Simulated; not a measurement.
**V2O3: no result**

System: V2O3, an experimental structure (space group C2/c); the cell holds 10 atoms. Sizeable forces remain on the atoms, so the positions aren't those of the computed minimum. Source: COD entry 1533584; it may be a high-temperature, high-pressure or metastable form.

These are results of DFT, LDA+U, PAW, plane waves, scalar-relativistic, not measurements.

```yaml
crystal:
  lattice:
    - [4.30689321, -2.50265, 0.0]
    - [4.30689321, 2.50265, 0.0]
    - [-3.02437936, 0.0, 4.65521853]
  atoms:
    - { symbol: O, position: [0.5666, 0.4334, 0.25] }
    - { symbol: O, position: [0.4334, 0.5666, 0.75] }
    - { symbol: O, position: [0.945, 0.7464, 0.2416] }
    - { symbol: O, position: [0.2536, 0.055, 0.2584] }
    - { symbol: O, position: [0.055, 0.2536, 0.7584] }
    - { symbol: O, position: [0.7464, 0.945, 0.7416] }
    - { symbol: V, position: [0.158, 0.653, 0.9556], spin: 2.0 }
    - { symbol: V, position: [0.347, 0.842, 0.5444], spin: 2.0 }
    - { symbol: V, position: [0.842, 0.347, 0.0444], spin: 2.0 }
    - { symbol: V, position: [0.653, 0.158, 0.4556], spin: 2.0 }
magnetization:
  spin_polarized: true
hamiltonian:
  xc: lda
  pseudopotentials: { kind: paw }
  hubbard: { sites: [{ species: V, l: d, u_eff: 4.0 }] }
basis:
  ecutwfc: 420
kpoints:
  mp_grid: { grid: [5, 5, 4] }
scf:
  occupations: { method: gaussian, width: 0.03 }
  lower_state_search: "off"
  algorithm: density_mixing
  max_iter: 100
  mixing: { algorithm: anderson, ndim: 1, beta: 0.4, preconditioner: kerker }
output:
  forces: true
  stress: true
```

The starting density is a sum of atomic densities.

A static U favours moments and orbital order; the result depends on U and need not be the measured state. Only one magnetic start was run, with no search, so the state need not be the lowest.

Launched as:
```sh
dft run input.yaml --threads 2 --pin off --max-ram 5120MiB --backend cpu --events-out ev --progress --plain --runs-dir out
```

Wall time and machine: 81 s on 2 threads of Arm Neoverse V1, on a shared host, peak memory 0.59 GiB.

| iteration | Harris–Foulkes energy + 14767 (eV) | largest residual (eV) | M (μB) | absolute moment (μB) |
| --- | --- | --- | --- | --- |
| 1 | 0.1764 | 6.96e+00 | 8.00 | 9.80 |
| 2 | -0.3721 | 1.47e+00 | 8.00 | 9.66 |
| 3 | -1.1003 | 8.60e-01 | 8.00 | 9.51 |
| 4 | -1.6337 | 5.81e-01 | 8.00 | 9.35 |
| 5 | -2.0500 | 3.85e-01 | 8.00 | 9.16 |
| 6 | -2.3342 | 2.57e-01 | 8.00 | 9.02 |
| 10 | -2.7159 | 4.50e-02 | 8.00 | 8.64 |
| 19 | -2.7587 | 1.65e-03 | 8.00 | 8.46 |
| 28 | -2.7653 | 3.07e-04 | 8.00 | 8.45 |
| 37 | -2.7691 | 1.51e-04 | 8.00 | 8.45 |
| 46 | -2.7713 | 8.55e-05 | 8.00 | 8.45 |
| 55 | -2.7726 | 4.95e-05 | 8.00 | 8.44 |
| 64 | -2.7733 | 2.88e-05 | 8.00 | 8.44 |
| 73 | -2.7738 | 1.69e-05 | 8.00 | 8.44 |
| 82 | -2.7740 | 9.93e-06 | 8.00 | 8.44 |
| 91 | -2.7742 | 5.87e-06 | 8.00 | 8.44 |
| 96 | -2.7742 | 4.38e-06 | 8.00 | 8.44 |
| 97 | -2.7742 | 4.14e-06 | 8.00 | 8.44 |
| 98 | -2.7742 | 3.91e-06 | 8.00 | 8.44 |
| 99 | -2.7743 | 3.69e-06 | 8.00 | 8.44 |
| 100 | -2.7743 | 3.48e-06 | 8.00 | 8.44 |

The run ends with: did not converge after 100 iterations: onsite_residual = 1.34e-5 (threshold 1.00e-7), under the density mixer `anderson` [...]

Question: What is going wrong, and which changes make it converge?

Answer: The residual is still falling at the end, but too slowly: by 6.3 decades in 100 iterations (from 7.0e+00 to 3.5e-06 eV); the run has run out of iterations. The test that isn't met at the end is that of the on-site occupations (PAW one-centre and Hubbard) (residual 1.34e-5 eV). The setting at fault is “linear mixing, β 0.4, Kerker”: with the default settings (MSR1 mixing, preconditioner Kerker) the same cell converges in 28 iterations, ferromagnetic, site moments V7 1.54, V8 1.54, V9 1.54, V10 1.54 μB, total 8.00 μB per cell, a gap of 0.49 eV on the k-mesh. Changes that cure it: mixing history raised to 8 (31 iterations, the same free energy, forces change by up to 0.001 eV/Å); iteration limit raised to 200 (186 iterations, the same free energy, forces change by up to 0.001 eV/Å). No help: preconditioner removed (still too slow, last residual 2e-06 eV).
